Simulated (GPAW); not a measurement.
# Nb2InS4 in GPAW: further runs

The runs below take Nb2InS4 through single point, with r2SCAN, vdW-DF-cx, BEEF-vdW, revPBE, WC.

Everything below comes from runs of GPAW 26.7.0. Logs are shortened: lines on timing, memory, paths and dates and some standing lists are left out, and cuts for length are marked. The log counts tension as positive stress, the text compression.

### Step 1. The cell of the first run

The cell holds a slab with vacuum, 7 atoms: a = 3.339 Å, b = 3.339 Å, c = 26.876 Å, α = 90.00°, β = 90.00°, γ = 120.00°.

### Step 2. Single point, r2SCAN (the (0 0 1) slab of NbInS2, cut from the database cell, not relaxed)

run.py

```python
import numpy as np
from ase.dft.bandgap import bandgap
from ase.io import read, write
from gpaw import GPAW, PW

atoms = read('POSCAR')
atoms.pbc = (True, True, False)

calc = GPAW(mode=PW(450),
            xc='MGGA_X_R2SCAN+MGGA_C_R2SCAN',
            kpts={'size': (9, 9, 1), 'gamma': True},
            occupations={'name': 'fermi-dirac', 'width': 0.05},
            nbands=54,
            convergence={'density': 1e-05, 'energy': 1e-05},
            maxiter=150,
            poissonsolver={'dipolelayer': 'xy'},
            txt='gpaw.txt')
atoms.calc = calc
energy = atoms.get_potential_energy()
forces = atoms.get_forces()
calc.write('gs.gpw')
write('result.traj', atoms)
print(f'Energy: {energy:.6f} eV')
print('Forces (eV/A):')
print(forces.round(4))
print('Fermi level:', round(calc.get_fermi_level(), 4), 'eV')
print(f'Gap: {bandgap(calc)[0]:.4f} eV, direct: {bandgap(calc, direct=True)[0]:.4f} eV')

v = calc.get_electrostatic_potential().mean(axis=(0, 1))
z = np.arange(len(v)) * atoms.cell[2, 2] / len(v)
ef = calc.get_fermi_level()
np.savetxt('planar.dat', np.c_[z, v], fmt='%.4f')
below, above = np.interp([1.5, atoms.cell[2, 2] - 1.5], z, v) - ef
print(f'Work functions: bottom {below:.4f} eV, top {above:.4f} eV')
print('Dipole moment:', *calc.get_dipole_moment().round(5), 'e A')
```

POSCAR

```
Nb2InS4
1.0
    3.3388606147      0.0000000000      0.0000000000
   -1.6694303074      2.8915381120      0.0000000000
    0.0000000000      0.0000000000     26.8755988959
S Nb S In S Nb S
1 1 1 1 1 1 1
Direct
    0.3333333300      0.6666666600      0.2790635487
    0.6666666700      0.3333333400      0.3372946485
    0.3333333300      0.6666666600      0.3955257484
    0.3333333300      0.6666666600      0.5000000000
    0.3333333300      0.6666666600      0.6044742516
    0.6666666700      0.3333333400      0.6627053515
    0.3333333300      0.6666666600      0.7209364513
```

Potentials or basis: GPAW PAW data sets (gpaw-data 1.2.1), pw.

On the command line:

```console
$ OMP_NUM_THREADS=1 python run.py
```

gpaw.txt:

```text
__  _  _
 | _ |_)|_||  |
 |__||  | ||/\| - 26.7.0

Input parameters:
  mode=PW(ecut=450.00000000000006),
  convergence={'density': 1e-05, 'energy': 1e-05},
  kpts=MonkhorstPack(size=(9, 9, 1), gamma=True),
  maxiter=150,
  nbands=54,
  occupations=Occupations(name='fermi-dirac', width=0.05),
  poissonsolver=PoissonSolver(dipolelayer='xy'),
  xc=XC(name='MGGA_X_R2SCAN+MGGA_C_R2SCAN')

Diagonalizing LCAO Hamiltonian
Converting LCAO to pw mode

        S

           Nb

        S

        In

        S

           Nb

        S

Atoms  # Å, Bohr magnetons
|   | symbol |         x |        y |         z |    initial magnetic moments |
|---|--------|-----------|----------|-----------|-----------------------------|
| 0 |      S | -0.000000 | 1.927692 |  7.500000 | ( 0.0000,  0.0000,  0.0000) |
| 1 |     Nb |  1.669430 | 0.963846 |  9.064996 | ( 0.0000,  0.0000,  0.0000) |
| 2 |      S | -0.000000 | 1.927692 | 10.629991 | ( 0.0000,  0.0000,  0.0000) |
| 3 |     In | -0.000000 | 1.927692 | 13.437799 | ( 0.0000,  0.0000,  0.0000) |
| 4 |      S | -0.000000 | 1.927692 | 16.245608 | ( 0.0000,  0.0000,  0.0000) |
| 5 |     Nb |  1.669430 | 0.963846 | 17.810603 | ( 0.0000,  0.0000,  0.0000) |
| 6 |      S | -0.000000 | 1.927692 | 19.375599 | ( 0.0000,  0.0000,  0.0000) |

Unit cell  # Å
| periodic |         x |        y |         z |   lengths |     angles |
|----------|-----------|----------|-----------|-----------|------------|
|      yes |  3.338861 | 0.000000 |  0.000000 |  3.338861 |  90.000000 |
|      yes | -1.669430 | 2.891538 |  0.000000 |  3.338861 |  90.000000 |
|       no |  0.000000 | 0.000000 | 26.875599 | 26.875599 | 120.000000 |

Number of symmetries: 12
Symmetry operations  # r_c * U_cc + t_c -> r_c
|    | kind |            matrix            |
|----|------|------------------------------|
|  0 |  σ   |  1, 1, 0,  0,-1, 0,  0, 0, 1 |
|  1 |  C2  |  1, 1, 0,  0,-1, 0,  0, 0,-1 |
|  2 |  E   |  1, 0, 0,  0, 1, 0,  0, 0, 1 |
|  3 |  σ   |  1, 0, 0,  0, 1, 0,  0, 0,-1 |
|  4 |  C3  |  0, 1, 0, -1,-1, 0,  0, 0, 1 |
|  5 |  S3  |  0, 1, 0, -1,-1, 0,  0, 0,-1 |
|  6 |  σ   |  0,-1, 0, -1, 0, 0,  0, 0, 1 |
|  7 |  C2  |  0,-1, 0, -1, 0, 0,  0, 0,-1 |
|  8 |  σ   | -1, 0, 0,  1, 1, 0,  0, 0, 1 |
|  9 |  C2  | -1, 0, 0,  1, 1, 0,  0, 0,-1 |
| 10 |  C3  | -1,-1, 0,  1, 0, 0,  0, 0, 1 |
| 11 |  S3  | -1,-1, 0,  1, 0, 0,  0, 0,-1 |

BZ-sampling:
  Number of BZ points: 81
  Number of IBZ points: 12

  Monkhorst-Pack size: [9, 9, 1]
  Monkhorst-Pack shift: [0, 0, 0]

K-points  # in reciprocal-cell coordinates
|     |                                coordinates |     weight |
|-----|--------------------------------------------|------------|
|   0 | (  0.00000000,   0.00000000,   0.00000000) | 0.01234568 |
|   1 | (  0.11111111,   0.00000000,   0.00000000) | 0.07407407 |
|   2 | (  0.22222222,  -0.11111111,   0.00000000) | 0.07407407 |
|   3 | (  0.22222222,   0.00000000,   0.00000000) | 0.07407407 |
|   4 | (  0.33333333,  -0.11111111,   0.00000000) | 0.14814815 |
|   5 | (  0.33333333,   0.00000000,   0.00000000) | 0.07407407 |
|   6 | (  0.33333333,   0.33333333,   0.00000000) | 0.02469136 |
|   7 | (  0.44444444,  -0.22222222,   0.00000000) | 0.07407407 |
|   8 | (  0.44444444,  -0.11111111,   0.00000000) | 0.14814815 |
|   9 | (  0.44444444,   0.00000000,   0.00000000) | 0.07407407 |
| ... |                                            |            |
|  11 | (  0.44444444,   0.44444444,   0.00000000) | 0.07407407 |

Plane wave coefficients: 5648
Cutoff: 450.00000000000006 eV

Spin-components: 1 (collinear spins)
Bands:           54
Projectors:      38
Spin-degeneracy: 2
Datatype:        complex128

Parallelization:
  kpt:    1
  domain: 1
  band:   1

Density:
  Valence electrons: 63.0
  Components: 1
  Grid points: [ 18  18 135]
  Charge: 0.0  # |e|

Potential:
  Grid points: [ 18  18 135]

species:
  S:
    name:    Sulfur
    Z:       16.0
    valence: 6
    core:    10
    charge:  0.0  # [|e|]
    compensation charges:
      type: gauss
      rc: 0.24  # [Å]
      lmax: 2
    cutoffs:
      filter: 1.77  # [Å]
      core: 1.66  # [Å]
    projectors
    | kind |    occ | energy [eV] | rcut [Å] |
    |------|--------|-------------|----------|
    |   3s |  2.000 |     -17.254 |    0.974 |
    |   3p |  4.000 |      -7.008 |    0.979 |
    |    s |        |       9.957 |    0.974 |
    |    p |        |      20.203 |    0.979 |
    |    d |        |       0.000 |    0.900 |

    Using partial waves for S as LCAO basis

  Nb:
    name:    Niobium
    Z:       41.0
    valence: 13
    core:    28
    charge:  0.0  # [|e|]
    compensation charges:
      type: gauss
      rc: 0.40  # [Å]
      lmax: 2
    cutoffs:
      filter: 2.35  # [Å]
      core: 1.51  # [Å]
    projectors
    | kind |    occ | energy [eV] | rcut [Å] |
    |------|--------|-------------|----------|
    |   4s |  2.000 |     -58.361 |    1.323 |
    |   5s |  1.000 |      -3.980 |    1.323 |
    |   4p |  6.000 |     -34.526 |    1.323 |
    |   5p |  0.000 |      -1.111 |    1.323 |
    |   4d |  4.000 |      -3.041 |    1.244 |
    |    d |        |      24.171 |    1.244 |

    Using partial waves for Nb as LCAO basis

  In:
    name:    Indium
    Z:       49.0
    valence: 13
    core:    36
    charge:  0.0  # [|e|]
    compensation charges:
      type: gauss
      rc: 0.36  # [Å]
      lmax: 2
    cutoffs:
      filter: 2.09  # [Å]
      core: 2.48  # [Å]
    projectors
    | kind |    occ | energy [eV] | rcut [Å] |
    |------|--------|-------------|----------|
    |   5s |  2.000 |      -8.203 |    1.185 |
    |   5p |  1.000 |      -2.521 |    1.244 |
    |   4d | 10.000 |     -18.629 |    1.148 |
    |    s |        |      19.008 |    1.185 |
    |    p |        |      24.691 |    1.244 |
    |    d |        |       8.583 |    1.148 |

    Using partial waves for In as LCAO basis

Reference energy: -411218.194829  # eV

eigensolver:
  PPCG
  Converge bands: occupied
  niter=2

density mixing:
  MSR1-Mixer
  Pratt-step length: 0.05
  Maximum mixing coefficient: 0.75
  Old densities: 10
  SVD Regularization: 0.005
  Good broyden scale: 1.0
  Trust region scale: 1.0
  Backstep threshold: 4.0
  History deletion threshold: 6.0
  Fourier metric: weight=20.0, sigma=0.015

occupation numbers:
  Fermi-Dirac:
    width: 0.0500  # eV

<gpaw.new.pw.poisson.DipoleLayerPWPoissonSolver object>
xc functional:
  name: MGGA_X_R2SCAN+MGGA_C_R2SCAN with 2 nearest neighbor stencil

convergence criteria:
- Maximum integral of absolute [dens]ity change: 1e-05 electrons / valence electron
- Maximum [total energy] change in last 3 cyles: 1e-05 eV / valence electron
- Maximum integral of absolute [eigenst]ate change: 4e-08 eV^2 / valence electron
maximum number of iterations: 150

SCF iterations
|iter     | |      energy | eigst |  dens |
|---------|-|-------------|-------|-------|
|iter:   1| | -118.117708 | +0.24 |       |
|iter:   2| | -101.667656 | -1.10 | -1.04 |
|iter:   3| | -106.651269 | -0.74 | -1.08 |
|iter:   4| | -103.729180 | -0.90 | -1.01 |
|iter:   5| |  -99.407119 | -1.50 | -1.11 |
|iter:   6| |  -99.560138 | -2.55 | -1.65 |
|iter:   7| |  -99.606643 | -2.82 | -1.90 |
|iter:   8| |  -99.588538 | -3.23 | -2.13 |
|iter:   9| |  -99.588827 | -4.01 | -2.71 |
|iter:  10| |  -99.588761c| -5.03 | -3.03 |
|iter:  11| |  -99.588743c| -5.67 | -3.59 |
|iter:  12| |  -99.588746c| -6.68 | -4.28 |
|iter:  13| |  -99.588745c| -7.54c| -4.78 |
|iter:  14| |  -99.588746c| -7.91c| -5.37c|

Converged in 14 steps
Energy contributions relative to reference atoms: (reference = -411218.194829)

Energy contributions:
  Kinetic:          18.363868
  Coulomb:         -29.708264
  Zero:             -0.485118
  External:          0.000000
  Xc:              -87.740501
  Entropy:          -0.037462
  Spinorbit:         0.000000
  ----------------------------
  Free energy:     -99.607477
  Extrapolated:    -99.588746

dipole moment: (-2.899495, 1.674026, 0.000013)  # |e|*Ang

Fermi level: 1.085
Eigenvalues  # (at kpt = [0.000, 0.000, 0.000])
| band index |      eig [eV] | occ [0-2] |
|------------|---------------|-----------|
|          0 |       -55.851 |     2.000 |
|        ... |               |           |
|         22 |        -1.646 |     2.000 |
|         23 |        -1.646 |     2.000 |
|         24 |        -1.638 |     2.000 |
|         25 |        -0.609 |     2.000 |
|         26 |        -0.609 |     2.000 |
|         27 |        -0.605 |     2.000 |
[... 8 lines left out ...]
|         36 |         4.183 |     0.000 |
|         37 |         4.183 |     0.000 |
|        ... |               |           |
|         53 |        11.636 |     0.000 |

No gap
No difference between direct/indirect transitions
vacuum-level: 7.171  # V
Workfunctions: 6.086, 6.086 eV (top, bottom)

Forces  # eV/Ang
|        x |        y |        z |
|----------|----------|----------|
|  0.00000 |  0.00000 |  0.46075 |  # S    0
| -0.00000 | -0.00000 | -0.31170 |  # Nb   1
| -0.00000 |  0.00000 | -0.08200 |  # S    2
|  0.00000 | -0.00000 |  0.00000 |  # In   3
| -0.00000 |  0.00000 |  0.08200 |  # S    4
| -0.00000 |  0.00000 |  0.31170 |  # Nb   5
|  0.00000 |  0.00000 | -0.46075 |  # S    6

# Writing to gs.gpw (mode='')
```

Wall time 4.5 min (1 thread of Arm Neoverse V2, shared host); peak memory 0.5 GiB.

What came out:

```yaml
Free_energy: -99.6075 eV
Largest_force: 0.461 eV/Å
Band_gap_on_the_k_mesh: none (metal or under the smearing width)
Dipole_across_the_slab: 0.00 e·Å
Work_function_of_the_upper_face: 6.09 eV
Work_function_of_the_lower_face: 6.09 eV
```

Forces on the atoms (eV/Å):
```
S    0.000  0.000  0.461
Nb   0.000  0.000 -0.312
S    0.000  0.000 -0.082
In   0.000  0.000  0.000
S    0.000  0.000  0.082
Nb   0.000  0.000  0.312
S    0.000  0.000 -0.461
```

Caveat: the PAW data sets were made with another functional, which shifts forces and pressure a little.

### Step 3. Single point, vdW-DF-cx (the (0 0 1) slab of NbInS2, cut from the database cell, not relaxed)

run.py, as its differences from that of step 2:

```diff
@@ -9,3 +9,3 @@
 calc = GPAW(mode=PW(450),
-            xc='MGGA_X_R2SCAN+MGGA_C_R2SCAN',
+            xc={'name': 'vdW-DF-cx', 'backend': 'libvdwxc'},
             kpts={'size': (9, 9, 1), 'gamma': True},
```

POSCAR is that of step 2.

Potentials or basis: GPAW PAW data sets (gpaw-data 1.2.1), pw.

On the command line:

```console
$ OMP_NUM_THREADS=1 python run.py
```

Wall time 90 s (1 thread of Arm Neoverse V2, shared host); peak memory 0.36 GiB.

It converged, with:

* Free energy: 112.1232 eV
* Largest force: 0.320 eV/Å
* Band gap on the k mesh: none (metal or under the smearing width)
* Dipole across the slab: 0.00 e·Å
* Work function of the upper face: 6.07 eV
* Work function of the lower face: 6.07 eV

Forces in eV/Å, atoms in the order of the input:
```
S    0.000  0.000  0.320
Nb   0.000  0.000 -0.195
S    0.000  0.000 -0.037
In   0.000  0.000  0.000
S    0.000  0.000  0.037
Nb   0.000  0.000  0.195
S    0.000  0.000 -0.320
```

Levels at points of the mesh, in eV from the Fermi level:
| k point | band 30 | band 31 | band 32 | band 33 | band 34 | band 35 |
| --- | --- | --- | --- | --- | --- | --- |
| (0.00, 0.00, 0.00) | -1.31 | 0.31 | 0.84 | 2.63 | 2.63 | 2.66 |

Caveat: the PAW data sets were made with another functional, which shifts forces and pressure a little.

### Step 4. Single point, BEEF-vdW (the (0 0 1) slab of NbInS2, cut from the database cell, not relaxed)

run.py, as its differences from that of step 3:

```diff
@@ -9,3 +9,3 @@
 calc = GPAW(mode=PW(450),
-            xc={'name': 'vdW-DF-cx', 'backend': 'libvdwxc'},
+            xc={'name': 'BEEF-vdW', 'backend': 'libvdwxc'},
             kpts={'size': (9, 9, 1), 'gamma': True},
```

POSCAR is that of step 3.

On the command line:

```console
$ OMP_NUM_THREADS=1 python run.py
```

Run time: 1.7 min. Hardware: 1 thread of Arm Neoverse V2, shared host; peak memory 0.36 GiB.

The run converged. Its results:

| Property | Result |
| --- | --- |
| Free energy | -561.5457 eV |
| Largest force | 0.255 eV/Å |
| Band gap on the k mesh | none (metal or under the smearing width) |
| Dipole across the slab | 0.00 e·Å |
| Work function of the upper face | 6.26 eV |
| Work function of the lower face | 6.26 eV |

Forces in eV/Å, atoms in the order of the input:
```
S    0.000  0.000  0.161
Nb   0.000  0.000 -0.255
S    0.000  0.000 -0.050
In   0.000  0.000  0.000
S    0.000  0.000  0.050
Nb   0.000  0.000  0.255
S    0.000  0.000 -0.161
```

Levels at points of the mesh, in eV from the Fermi level:
```csv
k point,band 30,band 31,band 32,band 33,band 34,band 35
"(0.00, 0.00, 0.00)",-1.38,0.31,0.81,2.58,2.58,2.61
```

Caveat: the PAW data sets were made with another functional, which shifts forces and pressure a little.

### Step 5. Single point, revPBE (the (0 0 1) slab of NbInS2, cut from the database cell, not relaxed)

run.py, as its differences from that of step 4:

```diff
@@ -9,3 +9,3 @@
 calc = GPAW(mode=PW(450),
-            xc={'name': 'BEEF-vdW', 'backend': 'libvdwxc'},
+            xc='revPBE',
             kpts={'size': (9, 9, 1), 'gamma': True},
```

POSCAR is that of step 4.

Potentials or basis: the program's PAW data sets (release 1.2.1) made for this functional, pw.

On the command line:

```console
$ OMP_NUM_THREADS=1 python run.py
```

Wall time 89 s (1 thread of Arm Neoverse V2, shared host); peak memory 0.28 GiB.

Results (log left out):

```
Free energy                     : -44.3172 eV
Largest force                   : 0.238 eV/Å
Band gap on the k mesh          : none (metal or under the smearing width)
Dipole across the slab          : 0.00 e·Å
Work function of the upper face : 5.84 eV
Work function of the lower face : 5.84 eV
```

Forces in eV/Å, atoms in the order of the input:
```
S    0.000  0.000  0.132
Nb   0.000  0.000 -0.238
S    0.000  0.000 -0.015
In   0.000  0.000  0.000
S    0.000  0.000  0.015
Nb   0.000  0.000  0.238
S    0.000  0.000 -0.132
```

Levels at points of the mesh, in eV from the Fermi level:
| k point | band 29 | band 30 | band 31 | band 32 | band 33 | band 34 | band 35 | band 36 |
| --- | --- | --- | --- | --- | --- | --- | --- | --- |
| (0.00, 0.00, 0.00) | -1.49 | -1.33 | 0.32 | 0.83 | 2.62 | 2.62 | 2.65 | 2.65 |

### Step 6. Single point, WC (the (0 0 1) slab of NbInS2, cut from the database cell, not relaxed)

run.py, as its differences from that of step 5:

```diff
@@ -3,3 +3,5 @@
 from ase.io import read, write
-from gpaw import GPAW, PW
+from gpaw import GPAW, PW, setup_paths
+
+setup_paths.insert(0, '.')
 
@@ -9,3 +11,3 @@
 calc = GPAW(mode=PW(450),
-            xc='revPBE',
+            xc='WC',
             kpts={'size': (9, 9, 1), 'gamma': True},
```

POSCAR is that of step 5.

Potentials or basis: PAW data sets generated in the run's folder for this functional, pw.

On the command line:

```console
$ gpaw-setup -f WC In Nb S
$ OMP_NUM_THREADS=1 python run.py
```

It took 89 s on 1 thread of Arm Neoverse V2, shared host; peak memory 0.29 GiB.

Results (log left out):

```
Free energy                     : -49.5726 eV
Largest force                   : 0.570 eV/Å
Band gap on the k mesh          : none (metal or under the smearing width)
Dipole across the slab          : 0.00 e·Å
Work function of the upper face : 5.97 eV
Work function of the lower face : 5.97 eV
```

Forces in eV/Å, atoms in the order of the input:
```
S    0.000  0.000  0.570
Nb   0.000  0.000 -0.201
S    0.000  0.000 -0.232
In   0.000  0.000  0.000
S    0.000  0.000  0.232
Nb   0.000  0.000  0.201
S    0.000  0.000 -0.570
```

Levels at points of the mesh, in eV from the Fermi level:
| k point | band 30 | band 31 | band 32 | band 33 | band 34 | band 35 |
| --- | --- | --- | --- | --- | --- | --- |
| (0.00, 0.00, 0.00) | -1.29 | 0.32 | 0.85 | 2.64 | 2.64 | 2.67 |

### Step 7. Summary

| level | potentials or basis | gap on the mesh (eV) | largest force (eV/Å) | work function (eV) |
| --- | --- | --- | --- | --- |
| r2SCAN | GPAW PAW data sets (gpaw-data 1.2.1), pw | none | 0.46 | 6.09 |
| vdW-DF-cx | GPAW PAW data sets (gpaw-data 1.2.1), pw | none | 0.32 | 6.07 |
| BEEF-vdW | GPAW PAW data sets (gpaw-data 1.2.1), pw | none | 0.26 | 6.26 |
| revPBE | the program's PAW data sets (release 1.2.1) made for this functional, pw | none | 0.24 | 5.84 |
| WC | PAW data sets generated in the run's folder for this functional, pw | none | 0.57 | 5.97 |

Alike in all rows: task single point; no spin polarisation; cell the (0 0 1) slab of NbInS2, cut from the database cell, not relaxed; k mesh 9 × 9 × 1; cutoff (eV) 450; smearing fermi-dirac 0.05 eV.

Caveats: the PAW data sets were made with another functional, which shifts forces and pressure a little (some runs).

Total energies depend on the potentials used, so only differences within one code and one set of settings carry meaning.
